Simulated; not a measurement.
Band structure of SrGa4

```
CELL_PARAMETERS angstrom
-2.22370 2.22370 5.36500
2.22370 -2.22370 5.36500
2.22370 2.22370 -5.36500
ATOMIC_POSITIONS crystal
Sr 0.00000 0.00000 0.00000
Ga 0.75000 0.25000 0.50000
Ga 0.25000 0.75000 0.50000
Ga 0.38299 0.38299 0.00000
Ga 0.61701 0.61701 0.00000
```

Atom numbers follow the list: Sr1, Ga2, Ga3, Ga4, Ga5.

The cell is a measured one (Crystallography Open Database entry 2206349); the temperature and pressure of the measurement aren't taken into account, and nothing was relaxed.

Method: DFT, PBE, all-electron LAPW, scalar-relativistic.

The runs use a Γ-centred 7×7×9 k mesh, Fermi–Dirac smearing of 0.08 eV, basis error target 0.5 meV/atom, no spin polarisation; this mesh doesn't keep the crystal's whole symmetry, which leaves small spurious terms.

Points in fractions of the reciprocal vectors of this cell: Γ (0, 0, 0), X (0, 0, 0.5), P (0.25, 0.25, 0.25), N (0, 0.5, 0), M (0.5, 0.5, -0.5), S (0.293, 0.707, -0.293), S0 (-0.293, 0.293, 0.293). The path joins them by straight lines in the order Γ–X–P–N–Γ–M–S–S0–Γ; legs that retrace an earlier one aren't tabulated. Energies are in eV from the Fermi level.

Task: Metal or insulator at this level of theory?

Result: No gap opens: metallic or semimetallic.

Task: Tabulate bands 52 to 59, counted from the lowest band of the run, along the path.

Result: 
```
k (1/Å)  point  band 52  band 53  band 54  band 55  band 56  band 57  band 58  band 59
   0.00      Γ    -4.86    -2.87    -2.37    -2.36    -0.10     0.52     0.52     1.25
   0.25           -4.77    -4.31    -2.39    -1.01    -0.67    -0.46     1.78     1.80
   0.50           -5.49    -4.89    -2.33    -1.86    -1.81     1.31     2.04     2.75
   0.75           -5.95    -5.67    -2.72    -2.28    -2.06     1.02     1.74     3.00
   1.00      X    -6.43    -6.05    -3.23    -2.43    -1.85     1.05     1.93     2.40
   1.07           -6.43    -6.06    -3.20    -2.41    -1.88     0.85     2.00     2.67
   1.15           -6.43    -6.09    -3.11    -2.36    -1.95     0.49     2.19     3.21
   1.22           -6.44    -6.12    -3.02    -2.28    -2.06     0.22     2.48     3.24
   1.29      P    -6.44    -6.13    -2.98    -2.17    -2.17     0.12     2.84     2.84
   1.47           -6.10    -5.27    -2.95    -2.38    -1.94     0.47     2.49     2.78
   1.64           -5.56    -4.33    -2.68    -2.50    -1.39     0.84     2.39     2.52
   1.82           -5.21    -4.01    -1.99    -1.64    -0.74     0.67     1.42     1.90
   2.00      N    -5.11    -4.03    -1.39    -0.40    -0.21     0.15     0.57     0.65
   2.19           -5.11    -3.81    -1.54    -1.27    -0.25    -0.13     1.09     1.74
   2.38           -4.89    -3.70    -1.91    -1.61    -0.58    -0.07     1.43     2.46
   2.57           -4.50    -3.80    -2.24    -1.34    -0.85     0.31     0.94     1.50
   2.76      Γ    -4.86    -2.87    -2.37    -2.36    -0.10     0.52     0.52     1.25
   2.91           -3.85    -2.93    -2.38    -2.38     0.11     0.65     0.65     0.96
   3.06           -3.06    -2.53    -2.41    -2.41     0.48     0.68     0.98     0.98
   3.20           -3.17    -2.44    -2.44    -1.12     0.13     1.38     1.39     1.52
   3.35      M    -3.22    -2.45    -2.45    -0.10     0.02     1.35     1.59     1.59
   3.49           -3.99    -2.40    -1.96    -0.08     0.49     0.51     1.64     1.76
   3.64           -5.03    -2.24    -1.46    -0.60    -0.21     1.57     1.69     1.79
   3.79           -5.77    -1.98    -1.59    -0.94    -0.70     1.17     1.43     1.65
   3.93      S    -5.85    -2.46    -1.65    -1.37    -0.32     0.30     0.90     2.01
   4.09           -5.53    -3.34    -1.49    -0.96    -0.05    -0.02     0.71     1.28
   4.25           -5.11    -4.03    -1.39    -0.40    -0.21     0.15     0.57     0.65
   4.41           -5.53    -3.34    -1.49    -0.96    -0.05    -0.02     0.71     1.28
   4.57     S0    -5.85    -2.46    -1.65    -1.37    -0.32     0.30     0.90     2.01
   4.77           -5.25    -3.44    -2.13    -1.10    -0.82     0.28     0.69     2.79
   4.98           -4.77    -4.05    -2.10    -1.66    -0.46    -0.26     1.36     3.00
   5.19           -4.79    -3.94    -2.19    -1.13    -1.08     0.19     0.97     1.68
   5.40      Γ    -4.86    -2.87    -2.37    -2.36    -0.10     0.52     0.52     1.25
```

Time and hardware: the run behind this (5 atoms in its input) took 2.9 min (wall time) on 2 threads (processor not recorded). The program was a development build.
